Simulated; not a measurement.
SiO2:

```
CELL_PARAMETERS angstrom
4.91656 0.00000 0.00000
-2.45828 4.25786 0.00000
0.00000 0.00000 5.43163
ATOMIC_POSITIONS crystal
Si 0.46880 0.00000 0.66667
Si 0.53120 0.53120 0.00000
Si 0.00000 0.46880 0.33333
O 0.73144 0.14454 0.45218
O 0.85546 0.58690 0.11885
O 0.41310 0.26856 0.78551
O 0.26856 0.41310 0.21449
O 0.58690 0.85546 0.88115
O 0.14454 0.73144 0.54782
```

The cell comes from a database or a generator and needn't be the stable form of this composition.

Program: an electronic-structure code. Alike in all runs: potentials or basis built-in PAW; no spin polarisation; cell as given; smearing fermi-dirac 0.05 eV.

Problem. Order these runs on this cell by their pressure, lowest first.
A. level PBE; k mesh 6 × 6 × 5; cutoff (eV) 250; mesh quality not flagged
B. level PBE; k mesh 3 × 3 × 2; cutoff (eV) 420; mesh quality coarse
C. level r2SCAN; k mesh 6 × 6 × 5; cutoff (eV) 500; points for each segment of the path 10; mesh quality not flagged
D. level LDA; k mesh 6 × 6 × 5; cutoff (eV) 420; points for each segment of the path 10; mesh quality not flagged

Solution. D (-1.9 GPa), C (0.1 GPa), B (5.6 GPa), A (8.3 GPa).

Caveats: some runs use coarse meshes; the PAW data sets come from PBE, with cores solved anew for the run's functional, which leaves a small shift of forces and pressure (some runs); the pressure holds a Pulay correction of +72.4 GPa for the finite cutoff (some runs); the cutoff lies under the one recommended for these potentials (some runs).

Wall times with 9 atoms in the input: PBE single point (2 runs), 0.75 to 1.4 s each; LDA band structure, 18 s; r2SCAN band structure, 23 s. They ran on 4 threads of Arm Neoverse V1. Launch command: `dft run input.yaml --threads 4 --pin off --max-ram 11264MiB --backend cpu --events-out ev --progress --plain --runs-dir out`. This isn't a like-for-like benchmark. The hosts were shared, so the times are rough. The program was a development build.
